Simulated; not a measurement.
Runs of the program on LuH2. Symmetry: Fm-3m, No. 225, cubic system. The conventional cell has a = 5.033 Å, b = 5.033 Å, c = 5.033 Å, α = 90.00°, β = 90.00°, γ = 90.00°. Lu (site symmetry m-3m) is surrounded by 8 H at 2.18 Å. H (site symmetry -43m) has 4 Lu at 2.18 Å as nearest neighbours.

```csv
task,level,spin,cell,k mesh,points for each segment of the path,gap on the mesh (eV),pressure (GPa),relaxed volume (Å³/atom)
band structure,PBEsol,off,as given,9 × 9 × 9,14,none,(b),-
band structure,LDA,"SOC, no magnetisation",as given,7 × 7 × 7,14,none,-7.2,-
relaxation of cell and atoms,RPBE,off,relaxed,9 × 9 × 9,-,-,0.0,10.83
band structure,RPBE,off,as given,9 × 9 × 9,14,none,1.7,-
relaxation of cell and atoms,LDA,off,relaxed,9 × 9 × 9,-,-,0.0,(c)
relaxation of cell and atoms,PBEsol,off,relaxed,9 × 9 × 9,-,-,0.0,10.16
band structure,LDA,off,as given,9 × 9 × 9,14,none,(a),-
band structure,PBEsol,"SOC, no magnetisation",as given,7 × 7 × 7,14,none,-4.5,-
```

Alike in all rows: potentials or basis built-in PAW; cutoff (eV) 420; smearing fermi-dirac 0.05 eV.

Q: Fill in the values left out.

A: (a) -6.7; (b) -4.0; (c) 9.87.

Caveats: the PAW data sets come from PBE, with cores solved anew for the run's functional, which leaves a small shift of forces and pressure; spin-orbit coupling is left out, which moves the levels of the heavy elements (some runs); the plane-wave basis is chosen anew once the cell has moved, so the energies of steps on either side of that aren't comparable (some runs).

A k mesh can miss the band edges, and rows without SOC leave out spin-orbit coupling on Lu.

A gap of «none» marks a metal or a gap under the smearing width.

Runs at the PBE level aren't shown here.

Run times: 8 timed runs behind this (inputs of 3 atoms) took 1.4 to 11 s of wall time each (median 2.7 s), on 2 threads of Intel Xeon Platinum 8488C (Sapphire Rapids). Among them: RPBE band structure, 1.4 s; PBEsol band structure, 1.5 s; RPBE cell relaxation, 2.7 s; PBEsol cell relaxation, 2.8 s; LDA band structure with spin-orbit coupling, 10 s; PBEsol band structure with spin-orbit coupling, 11 s. Each time covers all that its run computed. The hosts were shared, and the program was a development build.
